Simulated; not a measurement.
# Ta2CS2: normal modes

The task, for Ta2CS2: relax the cell and compute the harmonic modes.

Computed with an electronic-structure code (DFT PBEsol, scalar-relativistic, plane waves, PAW, unless a step's input says otherwise).

### 1 The system as given

The structure is trigonal, space group R-3m (No. 166). Conventional cell: a = 3.288 Å, b = 3.288 Å, c = 26.594 Å, α = 90.00°, β = 90.00°, γ = 120.00°. Ta (site symmetry 3m) has 3 C at 2.24 Å and 3 S at 2.48 Å as nearest neighbours. C (site symmetry -3m) has 6 Ta at 2.24 Å as nearest neighbours. S (site symmetry 3m) is surrounded by 3 Ta at 2.48 Å.

Coordinates:

```
CELL_PARAMETERS angstrom
1.64392 0.94912 8.86482
-1.64392 0.94912 8.86482
0.00000 -1.89824 8.86482
ATOMIC_POSITIONS crystal
Ta 0.62216 0.62216 0.62216
Ta 0.37784 0.37784 0.37784
C 0.00000 0.00000 0.00000
S 0.77142 0.77142 0.77142
S 0.22858 0.22858 0.22858
```

The structure comes from the Materials Project (structure only).

### 2 Probe: one point at the start

File input.yaml:

```yaml
crystal:
  lattice:
    - [1.6439214116, 0.9491184695, 8.8648182463]
    - [-1.6439214116, 0.9491184695, 8.8648182463]
    - [0.0, -1.8982369391, 8.8648182463]
  atoms:
    - { symbol: Ta, position: [0.6221631, 0.6221631, 0.6221631] }
    - { symbol: Ta, position: [0.3778369, 0.3778369, 0.3778369] }
    - { symbol: C, position: [0.0, 0.0, 0.0] }
    - { symbol: S, position: [0.77142196, 0.77142196, 0.77142196] }
    - { symbol: S, position: [0.22857804, 0.22857804, 0.22857804] }
basis:
  ecutwfc: 420
kpoints:
  mp_grid: { grid: [6, 6, 6] }
hamiltonian:
  xc: pbesol
scf:
  occupations: { method: gaussian, width: 0.1 }
output:
  forces: true
  stress: true
  eigenvalues: true
```

Command:

```console
> dft run input.yaml --threads 4 --pin off --max-ram 9216MiB --backend cpu --events-out ev --progress --plain --runs-dir out
```

Output (excerpt; [...] marks lines left out):

```text
Warning: RAYON_NUM_THREADS=4 ignored (pool sized by the plan → 4); use --threads N
[...]
Pseudopotentials: kind: paw
Pseudopotential: Ta, paw, valence charge 13, recommended cutoff 420 eV (normal), Ta.paw
Pseudopotential: C, paw, valence charge 4, recommended cutoff 420 eV (normal), C.paw
Pseudopotential: S, paw, valence charge 6, recommended cutoff 420 eV (normal), S.paw
Functional definition: PBEsol
[...]
Crystal: 5 atoms, lattice volume = 82.989 Å³
Basis set: ecut = 420 eV, 1631 PW (Γ), FFT grids on a1−a3, a2−a3, a3, exchange–correlation on 48×48×128 points (8 copies of the dense FFT grid, shifted against one another)
Bands: 26, of which v1, the nominal top of the filled ones, is band 21 counted from 1 (20 counted from 0)
Symmetry: 12 space group operations
Space group: R-3m (ITA 166), of the structure as read, at distance tolerance 4.4e-5 Å
k-points: 32 of 216
[...]
SCF iter   1: F=—  HF=-21634.561392 eV  |F-HF|=—  |Δ(HF+E_count)|=         —  Δρ=1.04e-2  dr2=4.40e-1  ethr=1.77e-3  ⟨swp⟩=6.6  Hψ=4017  notcnv=0
[...]
SCF iter   7: F=-21634.513753 eV  HF=-21634.513753 eV  |F-HF|=4.55e-10  |Δ(HF+E_count)|=   3.57e-8  Δρ=2.57e-6  dr2=3.57e-9  ethr=2.38e-10  ⟨swp⟩=9.9  Hψ=4023  notcnv=0
[...]
SCF converged after 7 iterations
Free energy (F): -21634.513753 eV
[...]
E sigma→0 (E₀):  -21634.507240 eV
Entropy (-TS):   -0.013027 eV (-2.605 meV/atom)
Fermi energy:    11.887159 eV
[...]
--- Forces (eV/Å), atoms counted from 1 ---
  atom   1  Ta     0.00000000    -0.00000000     0.33361988
  atom   2  Ta     0.00000000     0.00000000    -0.33361988
  atom   3  C     -0.00000000     0.00000000    -0.00000000
  atom   4  S      0.00000000     0.00000000    -0.00627757
  atom   5  S      0.00000000    -0.00000000     0.00627757
[...]
--- Stress (GPa, compression-positive) ---
       -4.513011       0.000000       0.000000
        0.000000      -4.513011      -0.000000
        0.000000      -0.000000      -2.156294
  P = ⅓ Tr σ = -3.7274 GPa (-37.274 kbar)
--- Band table (eV; the first three rows and the last of 32) ---
  k-point 0: bands = ["-56.4638", "-56.4262", "-23.2326", "-22.8856", "-22.8856", "-22.8120", "-22.8120", "-22.7892", "-2.4942", "-1.6929", "0.2474", "5.0546", "7.1622", "7.1622", "7.6498", "9.8034", "9.8034", "10.7948", "11.3218", "11.3218", "11.8369", "11.8369", "11.8876", "13.8636", [...]
[...]
```

Run time: 1.1 s. Hardware: 4 threads of Intel Xeon 6975P-C (Granite Rapids), shared host; peak memory 0.47 GiB.

From the probe: pressure -3.7 GPa, largest force 0.33 eV/Å, gap on this mesh none (metal). The gap decides the next run's mesh: 12×12×12 points.

### 3 The relaxation

input.yaml, as its differences from that of step 2:

```diff
@@ -14,3 +14,3 @@
 kpoints:
-  mp_grid: { grid: [6, 6, 6] }
+  mp_grid: { grid: [12, 12, 12] }
 hamiltonian:
@@ -23 +23,6 @@
   eigenvalues: true
+relax:
+  adjacent_minimum: "off"
+  f_tol: 0.005
+  max_steps: 80
+  cell: { stress_tol: 0.05 }
```

Command:

```console
> dft run input.yaml --threads 4 --pin off --max-ram 9216MiB --backend cpu --events-out ev --progress --plain --runs-dir out
```

Output:

```text
Warning: RAYON_NUM_THREADS=4 ignored (pool sized by the plan → 4); use --threads N
basis.fft_grid_basis auto: the FFT boxes are laid along the combinations [[1, 0, -1], [0, 1, -1], [0, 0, 1]] of the cell's own vectors, 3.288, 3.288 and 9.066 Å long. The dense box has 24×24×64 points. Along the cell's own vectors, as sized, it would have 64×64×64, 7.11 times as many. Of the 12 symmetry operations that the crystal satisfies within crystal.symmetry.tolerance (time reversal apart; of a slab, those that keep its plane) the dense box along the cell's own vectors carries 12, and the one as laid loses 8 of those. basis.fft_grid_basis: typed keeps the cell's own vectors: state it where this run's energies or levels are differenced outside the engine with another run's, or held beside a run that keeps those vectors.
Engine: dft, x86_64-unknown-linux-gnu
[... 5 set-up lines as earlier in the session ...]
  exchange = pbesol_x
  correlation = pbesol_c
Crystal: 5 atoms, lattice volume = 82.989 Å³
Basis set: ecut = 420 eV, 1631 PW (Γ), FFT grids on a1−a3, a2−a3, a3, exchange–correlation on 48×48×128 points (8 copies of the dense FFT grid, shifted against one another)
Bands: 26, of which v1, the nominal top of the filled ones, is band 21 counted from 1 (20 counted from 0)
[... 2 set-up lines as earlier in the session ...]
k-points: 189 of 1728
Non-local potential: Ta, projectors of the file, l = 0: 3, l = 1: 2, l = 2: 2, l = 3: 1
Non-local potential: C, projectors of the file, l = 0: 2, l = 1: 2, l = 2: 1
Non-local potential: S, projectors of the file, l = 0: 2, l = 1: 2, l = 2: 2
PAW form: soft (Blöchl's): semilocal exchange-correlation on the pseudo side does not see the compensation charge
PAW frozen core: Ta, regenerated for the run's functional, and the local potential with it (the file was generated under x = pbe(κ = 0.804, μ = 0.2195149727645171), c = pbe(β = 0.06672455060314922))
PAW frozen core: C, regenerated for the run's functional, and the local potential with it (the file was generated under x = pbe(κ = 0.804, μ = 0.2195149727645171), c = pbe(β = 0.06672455060314922))
PAW frozen core: S, regenerated for the run's functional, and the local potential with it (the file was generated under x = pbe(κ = 0.804, μ = 0.2195149727645171), c = pbe(β = 0.06672455060314922))
PAW one-centre angular grid: Ta, 590 points (default); XC on 64 Gauss nodes
PAW one-centre angular grid: C, 110 points (default); XC on 64 Gauss nodes
PAW one-centre angular grid: S, 110 points (default); XC on 64 Gauss nodes
Initial density: superposition of atomic densities (neutral atoms: chi_scale 0, normalization atom), corrected by the library's trained network
Initial wavefunctions: pseudopotential atomic-orbital guess
Functional: x = pbesol(κ = 0.804, μ = 0.12345679012345678), c = pbesol(β = 0.046)
SCF iter   1: F=—  HF=-21634.551874 eV  |F-HF|=—  |Δ(HF+E_count)|=         —  Δρ=9.74e-3  dr2=3.88e-1  ethr=1.77e-3  ⟨swp⟩=6.5  Hψ=23820  notcnv=0
preconditioner: auto → LDOS  [metal: Δε(μ)=0.002 eV  Ē_g=7.938 eV  σ=0.100 eV  W_gap=0.01  n_scr=24 (ndim 8)  ℏωp=20.8 eV  f_vac=0.036  D(μ)=1.41/eV (n_scr^D=4)  β→1.0]
SCF iter   2: F=—  HF=-21634.523744 eV  |F-HF|=—  |Δ(HF+E_count)|=   2.81e-2  Δρ=6.78e-3  dr2=1.28e-1  ethr=9.25e-4  ⟨swp⟩=3.0  Hψ=8348  notcnv=0  defer=110
SCF iter   3: F=—  HF=-21634.504475 eV  |F-HF|=—  |Δ(HF+E_count)|=   1.93e-2  Δρ=1.02e-3  dr2=2.22e-3  ethr=3.05e-4  ⟨swp⟩=2.0  Hψ=6758  notcnv=0  defer=110
SCF iter   4: F=—  HF=-21634.504027 eV  |F-HF|=—  |Δ(HF+E_count)|=   4.48e-4  Δρ=2.18e-4  dr2=3.48e-5  ethr=5.28e-6  ⟨swp⟩=2.0  Hψ=7265  notcnv=0  defer=110
SCF iter   5: F=—  HF=-21634.504041 eV  |F-HF|=—  |Δ(HF+E_count)|=   1.45e-5  Δρ=4.73e-5  dr2=1.09e-6  ethr=8.29e-8  ⟨swp⟩=2.4  Hψ=8439  notcnv=0  defer=93
SCF iter   6: F=-21634.504042 eV  HF=-21634.504042 eV  |F-HF|=9.76e-9  |Δ(HF+E_count)|=   2.73e-7  Δρ=7.92e-6  dr2=2.95e-8  ethr=2.38e-10  ⟨swp⟩=9.8  Hψ=25221  notcnv=0
SCF 1 converged in 6 iterations: F = -21634.504042 eV  dr2 = 2.95e-8
relax step   1: F+E_penalty+E_count = -21634.50404178 eV  Δ(F+E_penalty+E_count) = +0.000e0 eV  max|allowed force component| = 3.235e-1 eV/Å  Δτ_max = 0.0000 Å  P = -3.708 GPa  Ω = 82.989 Å³  (6 SCF iters, dr2 threshold 1.00e-7 eV, accepted)
Crystal: 5 atoms, lattice volume = 77.763 Å³
Basis set: ecut = 420 eV, 1541 PW (Γ), FFT grids on a1−a3, a2−a3, a3, exchange–correlation on 48×48×128 points (8 copies of the dense FFT grid, shifted against one another)
Initial density: handed on by an earlier stage of this run
Initial wavefunctions: those handed on with the density
iter 1 solved again at ethr=2.35e-3 eV; its pass at ethr=3.10e-3 eV (dr2=9.86e-1 eV) is discarded
SCF iter   1: F=—  HF=-21634.616548 eV  |F-HF|=—  |Δ(HF+E_count)|=         —  Δρ=1.25e-2  dr2=9.96e-1  ethr=2.35e-3  ⟨swp⟩=1.0  Hψ=31207  notcnv=0
preconditioner: auto → LDOS  [metal: Δε(μ)=0.021 eV  Ē_g=8.181 eV  σ=0.100 eV  W_gap=0.12  n_scr=24 (ndim 8)  ℏωp=21.5 eV  f_vac=0.012  D(μ)=0.99/eV (n_scr^D=4)  β→1.0]
SCF iter   2: F=—  HF=-21634.650574 eV  |F-HF|=—  |Δ(HF+E_count)|=   3.40e-2  Δρ=1.45e-2  dr2=1.13e0  ethr=2.35e-3  ⟨swp⟩=3.5  Hψ=9560  notcnv=0  defer=14
SCF iter   3: F=—  HF=-21634.504640 eV  |F-HF|=—  |Δ(HF+E_count)|=   1.46e-1  Δρ=3.04e-3  dr2=4.07e-2  ethr=2.35e-3  ⟨swp⟩=2.3  Hψ=6949  notcnv=0  defer=109
SCF iter   4: F=—  HF=-21634.499760 eV  |F-HF|=—  |Δ(HF+E_count)|=   4.88e-3  Δρ=4.03e-4  dr2=2.30e-4  ethr=9.69e-5  ⟨swp⟩=2.0  Hψ=6491  notcnv=0  defer=128
SCF iter   5: F=—  HF=-21634.499671 eV  |F-HF|=—  |Δ(HF+E_count)|=   8.86e-5  Δρ=1.05e-4  dr2=5.73e-6  ethr=5.47e-7  ⟨swp⟩=2.6  Hψ=8969  notcnv=0  defer=127
SCF iter   6: F=-21634.499671 eV  HF=-21634.499671 eV  |F-HF|=1.40e-7  |Δ(HF+E_count)|=   2.62e-7  Δρ=1.97e-5  dr2=3.04e-7  ethr=1.19e-9  ⟨swp⟩=11.6  Hψ=27079  notcnv=0
SCF 2 converged in 6 iterations: F = -21634.499671 eV  dr2 = 3.04e-7
relax step   2: F+E_penalty+E_count = -21634.49967117 eV  Δ(F+E_penalty+E_count) = +4.371e-3 eV  max|allowed force component| = 1.234e-1 eV/Å  Δτ_max = 0.0912 Å  P = +2.571 GPa  Ω = 77.763 Å³  energy of the carried Pulay correction = +3.010e-3 eV  (6 SCF iters, dr2 threshold 5.00e-7 eV, rejected (line search))
Crystal: 5 atoms, lattice volume = 80.209 Å³
Basis set: ecut = 420 eV, 1595 PW (Γ), FFT grids on a1−a3, a2−a3, a3, exchange–correlation on 48×48×128 points (8 copies of the dense FFT grid, shifted against one another)
iter 1 solved again at ethr=4.03e-4 eV; its pass at ethr=3.10e-3 eV (dr2=1.69e-1 eV) is discarded
SCF iter   1: F=—  HF=-21634.560368 eV  |F-HF|=—  |Δ(HF+E_count)|=         —  Δρ=5.46e-3  dr2=1.68e-1  ethr=4.03e-4  ⟨swp⟩=1.0  Hψ=29318  notcnv=0
preconditioner: auto → LDOS  [metal: Δε(μ)=0.025 eV  Ē_g=8.228 eV  σ=0.100 eV  W_gap=0.14  n_scr=24 (ndim 8)  ℏωp=21.1 eV  f_vac=0.027  D(μ)=1.34/eV (n_scr^D=4)  β→1.0]
SCF iter   2: F=—  HF=-21634.555798 eV  |F-HF|=—  |Δ(HF+E_count)|=   4.57e-3  Δρ=5.31e-3  dr2=1.08e-1  ethr=4.00e-4  ⟨swp⟩=2.8  Hψ=7923  notcnv=0
SCF iter   3: F=—  HF=-21634.537984 eV  |F-HF|=—  |Δ(HF+E_count)|=   1.78e-2  Δρ=6.22e-4  dr2=2.29e-4  ethr=2.57e-4  ⟨swp⟩=2.0  Hψ=6797  notcnv=0
SCF iter   4: F=—  HF=-21634.537798 eV  |F-HF|=—  |Δ(HF+E_count)|=   1.86e-4  Δρ=1.73e-4  dr2=2.67e-5  ethr=5.45e-7  ⟨swp⟩=3.0  Hψ=9594  notcnv=0
SCF iter   5: F=—  HF=-21634.537787 eV  |F-HF|=—  |Δ(HF+E_count)|=   1.13e-5  Δρ=4.73e-5  dr2=1.59e-6  ethr=6.36e-8  ⟨swp⟩=2.0  Hψ=8023  notcnv=0
SCF iter   6: F=—  HF=-21634.537785 eV  |F-HF|=—  |Δ(HF+E_count)|=   2.49e-6  Δρ=1.02e-5  dr2=9.64e-8  ethr=3.79e-9  ⟨swp⟩=2.1  Hψ=6933  notcnv=0
SCF iter   7: F=—  HF=-21634.537785 eV  |F-HF|=—  |Δ(HF+E_count)|=   3.34e-8  Δρ=2.24e-6  dr2=4.67e-9  ethr=2.30e-10  ⟨swp⟩=2.0  Hψ=7272  notcnv=0
SCF iter   8: F=—  HF=-21634.537785 eV  |F-HF|=—  |Δ(HF+E_count)|=  6.95e-10  Δρ=3.38e-7  dr2=7.31e-11  ethr=1.11e-11  ⟨swp⟩=2.0  Hψ=7293  notcnv=0
SCF iter   9: F=-21634.537785 eV  HF=-21634.537785 eV  |F-HF|=0.00e0  |Δ(HF+E_count)|=  4.37e-11  Δρ=9.13e-8  dr2=6.32e-12  ethr=1.00e-12  ⟨swp⟩=8.8  Hψ=23481  notcnv=0
SCF 3 converged in 9 iterations: F = -21634.537785 eV  dr2 = 6.32e-12
relax step   3: F+E_penalty+E_count = -21634.53778455 eV  Δ(F+E_penalty+E_count) = -3.374e-2 eV  max|allowed force component| = 6.710e-2 eV/Å  Δτ_max = 0.0402 Å  P = +0.020 GPa  Ω = 80.209 Å³  energy of the carried Pulay correction = +1.578e-3 eV  (9 SCF iters, accepted)
[... 10 lines left out ...]
relax step   4: F+E_penalty+E_count = -21634.53894933 eV  Δ(F+E_penalty+E_count) = -1.165e-3 eV  max|allowed force component| = 1.227e-2 eV/Å  Δτ_max = 0.0225 Å  P = -0.032 GPa  Ω = 79.597 Å³  energy of the carried Pulay correction = +1.932e-3 eV  (5 SCF iters, dr2 threshold 2.81e-7 eV, accepted)
[... 10 lines left out ...]
relax step   5: F+E_penalty+E_count = -21634.53909612 eV  Δ(F+E_penalty+E_count) = -1.468e-4 eV  max|allowed force component| = 6.918e-2 eV/Å  Δτ_max = 0.0091 Å  P = +0.315 GPa  Ω = 79.210 Å³  energy of the carried Pulay correction = +2.157e-3 eV  (5 SCF iters, dr2 threshold 2.26e-7 eV, rejected (line search))
[... 11 lines left out ...]
relax step   6: F+E_penalty+E_count = -21634.53924193 eV  Δ(F+E_penalty+E_count) = -2.926e-4 eV  max|allowed force component| = 3.090e-3 eV/Å  Δτ_max = 0.0050 Å  P = +0.000 GPa  Ω = 79.453 Å³  energy of the carried Pulay correction = +2.016e-3 eV  (7 SCF iters, accepted)
[... 11 lines left out ...]
relax step   7: F+E_penalty+E_count = -21634.53938698 eV  Δ(F+E_penalty+E_count) = -1.450e-4 eV  max|allowed force component| = 4.460e-4 eV/Å  Δτ_max = 0.0068 Å  P = +0.012 GPa  Ω = 79.265 Å³  energy of the carried Pulay correction = +2.125e-3 eV  (7 SCF iters, accepted)
Basis set: ecut = 420 eV, 1577 PW (Γ), FFT grids on a1−a3, a2−a3, a3, exchange–correlation on 48×48×120 points (8 copies of the dense FFT grid, shifted against one another)
Initial wavefunctions: pseudopotential atomic-orbital guess (no wavefunctions were taken with the density)
iter 1 solved again at ethr=2.38e-7 eV; its pass at ethr=3.10e-3 eV (dr2=1.00e-4 eV) is discarded
SCF iter   1: F=—  HF=-21634.537658 eV  |F-HF|=—  |Δ(HF+E_count)|=         —  Δρ=9.40e-5  dr2=1.15e-6  ethr=2.38e-7  ⟨swp⟩=4.0  Hψ=37944  notcnv=0
preconditioner: auto → LDOS  [metal: Δε(μ)=0.014 eV  Ē_g=8.189 eV  σ=0.100 eV  W_gap=0.08  n_scr=24 (ndim 8)  ℏωp=21.3 eV  f_vac=0.017  D(μ)=1.22/eV (n_scr^D=4)  β→1.0]
SCF iter   2: F=—  HF=-21634.537652 eV  |F-HF|=—  |Δ(HF+E_count)|=   5.72e-6  Δρ=1.89e-5  dr2=3.22e-7  ethr=2.74e-9  ⟨swp⟩=2.7  Hψ=9840  notcnv=0
SCF iter   3: F=—  HF=-21634.537652 eV  |F-HF|=—  |Δ(HF+E_count)|=   6.98e-8  Δρ=6.02e-6  dr2=3.51e-8  ethr=7.67e-10  ⟨swp⟩=2.0  Hψ=7209  notcnv=0
SCF iter   4: F=—  HF=-21634.537652 eV  |F-HF|=—  |Δ(HF+E_count)|=   7.68e-9  Δρ=1.13e-6  dr2=1.36e-9  ethr=8.36e-11  ⟨swp⟩=2.0  Hψ=6922  notcnv=0
SCF iter   5: F=-21634.537652 eV  HF=-21634.537652 eV  |F-HF|=2.91e-11  |Δ(HF+E_count)|=  2.80e-10  Δρ=1.86e-7  dr2=4.65e-11  ethr=1.00e-12  ⟨swp⟩=4.8  Hψ=24639  notcnv=0
SCF 8 converged in 5 iterations: F = -21634.537652 eV  dr2 = 4.65e-11
relax step   8: F+E_penalty+E_count = -21634.53765222 eV  Δ(F+E_penalty+E_count) = +1.735e-3 eV  max|allowed force component| = 5.467e-4 eV/Å  Δτ_max = 0.0000 Å  P = -0.019 GPa  Ω = 79.265 Å³  stress off target by 2.38e-2 GPa  SCF on the basis re-selected at this cell (its energy is not comparable with the rows above)  (5 SCF iters)
basis re-selected at this cell: Δ(F+E_penalty+E_count) = +1.735e-3 eV, ΔP = -0.031 GPa vs the last step (what re-selecting the basis moved, of the pressure what is left beyond the Pulay correction that the steps carried, after the strain that the cell walked since its last selection, with what the two solves' SCF thresholds leave and, on support functions, any second-order correction that the steps lacked; it is no measure of the basis error at this ecutwfc). The dense FFT grid was sized anew with the basis: this SCF ran on 24×24×60 points, the steps before it on 24×24×64, so part of this shift can come from that change (see relax.cell in the input reference). This SCF's stress stands 2.38e-2 GPa from its target on what of the cell is left free (relax.cell.stress_tol is 5.00e-2 GPa) and its largest allowed force component is 5.47e-4 eV/Å (relax.f_tol is 5.00e-3 eV/Å): within both
SCF converged after 5 iterations
Free energy (F): -21634.537652 eV
Harris-Foulkes:  -21634.537652 eV  (|F-HF|=2.91e-11)
Internal energy: -21634.531569 eV  (E = F + TS)
E sigma→0 (E₀):  -21634.534611 eV
Entropy (-TS):   -0.006083 eV (-1.217 meV/atom)
Fermi energy:    12.889348 eV
--- Per-component energies (eV) ---
  E_band       = -305.368102
  E_kinetic    = 1037.441149
  E_local      = -3247.133542  (includes V_loc(G=0)·N_el)
  E_nonlocal   = 118.483135
  E_hartree    = 1339.425415
  E_xc         = -676.614617
  E_vxc        = -645.182331  (∫ρ·V_xc dr)
  E_paw        = -17809.012680  (= ΣΔE_a)
  E_vpaw       = -247.827400  (= ΣTr[D̂ρ^β])
  E_aug_tail   = 0.000282  (compensation charges beyond the density's cutoff)
  E_ewald      = -2397.693003
  E_core_change = 0.572292  (= ΣΔE_core)
  E_smearing   = -0.006083  (= −TS)
  E_closure    = -0.000000  (closes the sum)
  Σ components = -21634.537652   (vs F -21634.537652, Δ=0.00e0)
--- Forces (eV/Å), atoms counted from 1 ---
  atom   1  Ta    -0.00000000     0.00000000    -0.00024771
  atom   2  Ta     0.00000000    -0.00000000     0.00024771
  atom   3  C      0.00000000     0.00000000     0.00000000
  atom   4  S      0.00000000    -0.00000000     0.00054672
  atom   5  S      0.00000000     0.00000000    -0.00054672
  max |Σ_I F_I| component: 0.00e0 eV/Å
--- Stress (GPa, compression-positive) ---
       -0.016601       0.000000      -0.000000
        0.000000      -0.016601       0.000000
       -0.000000       0.000000      -0.023828
  P = ⅓ Tr σ = -0.0190 GPa (-0.190 kbar)
--- Band table (eV; the first three rows and the last of 189) ---
  k-point 0: bands = ["-55.5753", "-55.5334", "-22.3948", "-21.9991", "-21.9991", "-21.9218", "-21.9218", "-21.9096", "-1.8705", "-0.9737", "0.8769", "5.7081", "7.8909", "7.8909", "8.2075", "10.6736", "10.6736", "11.6479", "12.1518", "12.1518", "12.5657", "12.7225", "12.7225", "14.7388", "14.7388", "15.0460"]
  k-point 1: bands = ["-55.5733", "-55.5327", "-22.3868", "-22.0397", "-22.0094", "-21.9458", "-21.9244", "-21.8997", "-1.7420", "-0.8985", "0.8878", "5.8575", "7.4105", "7.9568", "8.7102", "10.1183", "10.7034", "11.3611", "11.6881", "11.7689", "12.2964", "13.0802", "13.1540", "14.7152", "14.9227", "15.4365"]
  k-point 2: bands = ["-55.5677", "-55.5308", "-22.3675", "-22.1309", "-22.0359", "-22.0071", "-21.9328", "-21.8919", "-1.3792", "-0.6925", "0.9162", "6.2424", "7.0112", "8.1092", "9.1295", "9.2077", "10.2213", "10.6663", "11.2516", "11.3653", "11.8662", "13.3941", "13.5351", "14.7713", "15.5049", "15.8150"]
  k-point 188: bands = ["-55.5753", "-55.5334", "-22.3948", "-21.9991", "-21.9991", "-21.9218", "-21.9218", "-21.9097", "-1.7150", "-1.2523", "1.0882", "5.3283", "7.8890", "7.8890", "9.5080", "9.9815", "10.7009", "10.7009", "12.1482", "12.1482", "12.6496", "12.6496", "13.1027", "14.7458", "14.7458", "14.9707"]
--- Relaxed structure (7 steps of the walk, 5 accepted, 1 SCFs on fresh bases) ---
  F+E_penalty+E_count = -21634.53765222 eV   max|allowed force component| = 5.467e-4 eV/Å   (the final SCF, on the basis selected at the relaxed cell)
  cell:  # Å, volume = 79.2650 Å³
    - [1.6244367847708818, 0.9378690149526956, 8.671314859871977]
    - [-1.6244367847708818, 0.9378690149526956, 8.671314859871977]
    - [-3.007823638083093e-33, -1.875738029954301, 8.671314859866687]
  atoms:
    - { symbol: Ta, position: [0.6213547093917436, 0.6213547093917436, 0.6213547093917436] }
    - { symbol: Ta, position: [0.37864529060825647, 0.37864529060825647, 0.3786452906082564] }
    - { symbol: C, position: [6.522876641378716e-21, 6.5228766413784714e-21, 6.522876640375625e-21] }
    - { symbol: S, position: [0.7742261621202011, 0.7742261621202011, 0.7742261621202011] }
    - { symbol: S, position: [0.22577383787979907, 0.22577383787979907, 0.2257738378797991] }
```

Wall time 34 s (4 threads of Intel Xeon 6975P-C (Granite Rapids), shared host); peak memory 0.71 GiB.

The steps of the relaxation:

```
step  energy from step 1 (eV/cell)  largest force component (eV/Å)  pressure (GPa)  volume (Å³)
   1                        0.0000                          0.3235           -3.71        82.99
   2                        0.0044                          0.1234            2.57        77.76
   3                       -0.0337                          0.0671            0.02        80.21
   4                       -0.0349                          0.0123           -0.03        79.60
   5                       -0.0351                          0.0692            0.32        79.21
   6                       -0.0352                          0.0031            0.00        79.45
   7                       -0.0353                          0.0004            0.01        79.26
   8                       -0.0336                          0.0005           -0.02        79.26
```

Step 1 is the start. Step 8 repeats the geometry before it on a plane-wave basis chosen anew for that cell, so its energy need not be comparable with the rows above. Steps 2, 5 were tried and not accepted.

Lengths and angles in the start's conventional setting:

|  | before | after | change |
| --- | --- | --- | --- |
| a (Å) | 3.288 | 3.249 | -1.2 % |
| b (Å) | 3.288 | 3.249 | -1.2 % |
| c (Å) | 26.594 | 26.014 | -2.2 % |
| volume (Å³/atom) | 16.60 | 15.85 | -4.5 % |
| shortest distance (Å) | 2.237 | 2.215 | -1.0 % |
| space group (0.01 Å) | R-3m | R-3m | same |

Forces and stress were held to the start's 12 operations: a distortion of lower symmetry was not tested.

(Part 1 of 2 ends here.)
